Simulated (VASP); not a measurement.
The system is MoSe2.

```
CELL_PARAMETERS angstrom
1.66007 0.95844 6.85979
-1.66007 0.95844 6.85979
0.00000 -1.91688 6.85979
ATOMIC_POSITIONS crystal
Mo 0.66676 0.66676 0.66676
Se 0.25306 0.25306 0.25306
Se 0.41384 0.41384 0.41384
```

Measurements of this composition are mostly on another form, of space group No. 194.

- Program: VASP 6.6.1
- Task: relaxation of cell and atoms
- Functional: PBE
- Potentials or basis: VASP PAW PBE potentials, release 64 (Mo_sv, Se)
- Cutoff: 600 eV
- k mesh: 7 × 7 × 7
- Occupations: fermi-dirac, width 0.05 eV
- Spin: no spin polarisation

At the start: pressure 1.6 GPa; volume 21.83 Å³/atom.

Where does the relaxation end?

Over 29 steps the energy falls by 4.4 meV/atom and the volume is 23.76 Å³/atom (+8.8 %); space group R3m (No. 160, to 0.05 Å).

The path:
```
step  energy change (eV)  largest force (eV/Å)  pressure (GPa)  volume (Å³)
   1              0.0000                0.2538            1.57        65.49
   2              0.0113                0.5100           -2.75        67.53
   3             -0.0053                0.0388           -0.06        66.21
   4             -0.0053                0.0341           -0.04        66.20
   5             -0.0057                0.0457            0.05        66.18
   6             -0.0059                0.0683            0.19        66.14
   7             -0.0062                0.0698            0.15        66.24
   8             -0.0069                0.0943            0.02        66.54
   9             -0.0079                0.1576           -0.19        67.13
  10             -0.0081                0.2809           -0.57        68.32
  11             -0.0083                0.2166           -0.37        67.72
  12             -0.0084                0.2119           -0.36        67.75
  13             -0.0089                0.1963           -0.27        67.85
  14             -0.0097                0.1632           -0.17        68.06
  15             -0.0109                0.0943            0.09        68.46
  16             -0.0116                0.0877            0.61        69.26
  17             -0.0122                0.0604            0.48        69.73
  18             -0.0129                0.0946            0.10        71.15
  19             -0.0131                0.0443           -0.02        71.29
  20             -0.0131                0.0222           -0.15        71.42
  21             -0.0131                0.0197           -0.15        71.40
  22             -0.0131                0.0259           -0.10        71.35
  23             -0.0131                0.0194           -0.12        71.37
  24             -0.0132                0.0048           -0.04        71.33
  25             -0.0132                0.0137            0.00        71.31
  26             -0.0132                0.0161            0.00        71.31
  27             -0.0132                0.0203           -0.01        71.30
  28             -0.0132                0.0085            0.06        71.28
  29             -0.0132                0.0058            0.05        71.28
```

Final structure:
```
CELL_PARAMETERS angstrom
1.66081 0.95887 7.45994
-1.66081 0.95887 7.45994
0.00000 -1.91774 7.45994
ATOMIC_POSITIONS crystal
Mo 0.66677 0.66677 0.66677
Se 0.25882 0.25882 0.25882
Se 0.40808 0.40808 0.40808
```

Cost: the PBE cell relaxation behind this (3 atoms in its input) needed 30 min of wall time on one MPI rank of Intel Xeon 6975P-C (Granite Rapids). Launch command: `mpirun -np 1 vasp_std > vasp.out`. The host was shared with other jobs, which can slow a run.
